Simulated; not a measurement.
HgF, DFT, PBEsol, all-electron LAPW, scalar-relativistic, run on 1 thread of Arm Neoverse V2 on a shared host.

The cell comes from COD entry 9008977, which wasn't checked; take it as a given geometry. The listed cell was then made from it by scaling, straining or moving an atom.

Command: `dft run input.yaml --threads 1 --pin off --max-ram 4096MiB --backend cpu --events-out ev --progress --plain --runs-dir out`

```yaml
crystal:
  lattice:
    - [-1.8117, 1.8117, 5.45]
    - [1.8117, -1.8117, 5.45]
    - [1.8117, 1.8117, -5.45]
  atoms:
    - { symbol: Hg, position: [0.111, 0.111, 0.0] }
    - { symbol: Hg, position: [0.889, 0.889, 0.0] }
    - { symbol: F, position: [0.323, 0.323, 0.0] }
    - { symbol: F, position: [0.677, 0.677, 0.0] }
kpoints:
  mp_grid: { grid: [10, 10, 10] }
  band_path:
    path:
      - [0.0, 0.0, 0.0]
      - [0.0, 0.0, 0.5]
      - [0.25, 0.25, 0.25]
      - [0.0, 0.5, 0.0]
      - [0.0, 0.0, 0.0]
      - [0.5, 0.5, -0.5]
      - [0.2776260996, 0.7223739004, -0.2776260996]
      - [-0.2776260996, 0.2776260996, 0.2776260996]
      - [0.0, 0.0, 0.0]
    npoints: 5
scf:
  occupations: { method: fermi_dirac, width: 0.02 }
hamiltonian:
  xc: pbesol
  pseudopotentials: { kind: all_electron, lapw: { basis_error: 0.001 } }
output:
  forces: true
  stress: true
  eigenvalues: true
```

Q: How large is the problem that the program sets up?

A: 102 irreducible k-points, 1185 plane waves at Γ, 69 bands.

Q: Estimate the wall time and the peak memory.

A: 4 min of wall time for 10 SCF iterations, with a peak of 1.2 GiB. Times on shared machines scatter by tens of per cent.
